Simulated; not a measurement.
BaAlGaO4: field gradients at two levels of theory

Cell: a computed structure from the Materials Project (it need not be an observed phase).

Space group C2 (No. 5); a = 9.2951, b = 5.3053, c = 9.0905 Å, β = 91.00°.

| site | Wyckoff | site symmetry | x | y | z |
| --- | --- | --- | --- | --- | --- |
| Ba | 4c | 1 | 0.4996 | 0.5033 | 0.7537 |
| Al | 4c | 1 | 0.6657 | 0.0116 | 0.9472 |
| Ga | 4c | 1 | 0.3349 | 0.0068 | 0.4476 |
| O7 | 4c | 1 | 0.3419 | 0.0416 | 0.2461 |
| O9 | 2b | 2 | 0.5000 | 0.8300 | 0.5000 |
| O10 | 4c | 1 | 0.1661 | 0.8357 | 0.4839 |
| O12 | 2a | 2 | 0.5000 | 0.1458 | 0.0000 |
| O13 | 4c | 1 | 0.3176 | 0.6856 | 0.0111 |

One atom of each set is listed; the run and its k-mesh use a cell of 14 atoms with edges of 5.35, 5.35, 9.09 Å.

First run. Method: Kohn–Sham DFT, PBE, plane waves and PAW, scalar-relativistic, 420 eV cutoff, Γ-centred 5×5×3 k-points, Fermi–Dirac smearing 0.02 eV.

```
site  V_zz (10²¹ V/m²)     η
  Ba            -12.94  0.36
  Al              0.90  0.40
  Ga              1.69  0.16
  O7              5.91  0.05
  O9              7.28  0.64
 O10              7.31  0.60
 O12              3.28  0.49
 O13              3.26  0.25
```

Second run. The same atoms and settings, except that spin–orbit coupling is included (fully relativistic PAW files).

Q: What does the second run give?

A: 

```tsv
site	V_zz	η	change of V_zz
Ba	-12.98	0.36	-0.04
Al	0.90	0.40	0.00
Ga	1.69	0.16	0.00
O7	5.92	0.05	+0.01
O9	7.28	0.64	0.00
O10	7.31	0.60	0.00
O12	3.28	0.49	0.00
O13	3.26	0.25	0.00
```

The largest change of V_zz is on Ba, from -12.94 to -12.98.

Time and hardware: of two timed runs behind this (inputs of 14 atoms), the shorter needed 21 s of wall time and the longer 3.3 min, on one thread of AMD EPYC 9R45 (Zen 5). Launch command: `dft run input.yaml --threads 1 --pin off --max-ram 2560MiB --backend cpu --events-out ev --progress --plain --runs-dir out`. The hosts were shared with other jobs. The program was a development build.
